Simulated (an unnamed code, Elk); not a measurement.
## TiAl: near-edge spectrum at the Ti L2,3 edge

```
CELL_PARAMETERS angstrom
2.83730 0.00000 0.00000
0.00000 2.83730 0.00000
0.00000 0.00000 4.05910
ATOMIC_POSITIONS crystal
Ti 0.00000 0.00000 0.00000
Al 0.50000 0.50000 0.50000
```

Atoms are numbered in the order listed.

The conventional cell has a = 2.837 Å, b = 2.837 Å, c = 4.059 Å, α = 90.00°, β = 90.00°, γ = 90.00°. Ti (atom 1) is surrounded by 4 Ti at 2.84 Å and 8 Al at 2.85 Å. Around Al (atom 2) lie 4 Al at 2.84 Å and 8 Ti at 2.85 Å.

The cell is COD entry 1532769, as deposited and not checked against the literature; nothing was relaxed.

Spin polarisation is left out, and whether a magnetic state lies lower isn't shown here.

All numbers below come from DFT, PBE, all-electron APW+lo, Dirac cores, scalar-relativistic bands with second-variational spin-orbit coupling in Elk 11.2.3 with local patches.

Sampling and basis: a Γ-centred 12×12×8 k mesh, Fermi–Dirac smearing of 0.272 eV, R·Kmax = 8 on the mean sphere radius, lmax = 10, no spin polarisation; Elk's stock basis has no local orbital for empty d or f shells, so empty levels can lie too high; the unnamed code's LAPW agrees with Elk's plain run of this crystal in finding no gap (where the two part, Elk's levels and gaps are left out); second-variational spin–orbit splittings of p shells run somewhat low.

The Ti 2p shell is put among the bands by a local orbital, and Im ε is summed over dipole transitions between independent particles: no core hole and no many-body shifts, Lorentzian width 0.27 eV, then smoothed by a Gaussian of σ = 0.45 eV. The mean is that of the xx, yy and zz components. Energies count from the threshold (the core level to the lowest empty state), 436 eV on the Kohn–Sham scale; measured edges lie higher. Transitions from the deeper spin–orbit partner start 5.7 eV higher, and overlap the range shown. Heights depend on the basis, and the smearing of the occupations adds weight just under the threshold. Peak positions grow less certain, by 1 to 2 eV, past some 12 eV over an onset, and fine ripples come from the finite k mesh.

Task: Where do the distinct peaks (prominence of 5 units or more within the range shown) of the orientation-averaged spectrum lie (height, with the largest as 100)?

Result: 1.9 eV (100), 7.4 eV (72).

Task: Tabulate the spectrum, scaled to 100 at the maximum of the mean.

Result: 
| E − threshold (eV) | mean | E ∥ x | E ∥ y | E ∥ z |
| --- | --- | --- | --- | --- |
| -1.4 | 5 | 5 | 5 | 5 |
| -0.7 | 13 | 13 | 13 | 13 |
| 0.0 | 29 | 28 | 28 | 31 |
| 0.7 | 53 | 50 | 50 | 60 |
| 1.4 | 87 | 84 | 84 | 93 |
| 2.0 | 98 | 98 | 98 | 98 |
| 2.7 | 72 | 75 | 75 | 68 |
| 3.4 | 59 | 61 | 61 | 54 |
| 4.1 | 54 | 55 | 55 | 52 |
| 4.8 | 41 | 41 | 41 | 42 |
| 5.5 | 43 | 43 | 43 | 44 |
| 6.2 | 53 | 51 | 51 | 56 |
| 6.9 | 65 | 63 | 63 | 71 |
| 7.5 | 72 | 71 | 71 | 74 |
| 8.2 | 59 | 59 | 59 | 58 |
| 8.9 | 46 | 48 | 48 | 44 |
| 9.6 | 42 | 43 | 43 | 40 |
| 10.3 | 32 | 33 | 33 | 32 |
| 11.0 | 28 | 28 | 28 | 27 |
| 11.7 | 27 | 27 | 27 | 27 |
| 12.4 | 27 | 26 | 26 | 28 |
| 13.0 | 25 | 24 | 24 | 27 |
| 13.7 | 24 | 23 | 23 | 25 |
| 14.4 | 23 | 23 | 23 | 24 |
| 15.1 | 22 | 22 | 22 | 21 |
| 15.8 | 19 | 19 | 19 | 18 |
| 16.5 | 17 | 17 | 17 | 15 |
| 17.2 | 16 | 17 | 17 | 15 |
| 17.8 | 16 | 17 | 17 | 15 |

Wall time with 2 atoms in the input: unnamed code, 16 s, on one thread of Arm Neoverse N1 (where recorded). Some hosts were shared, and the unnamed code was a development build.
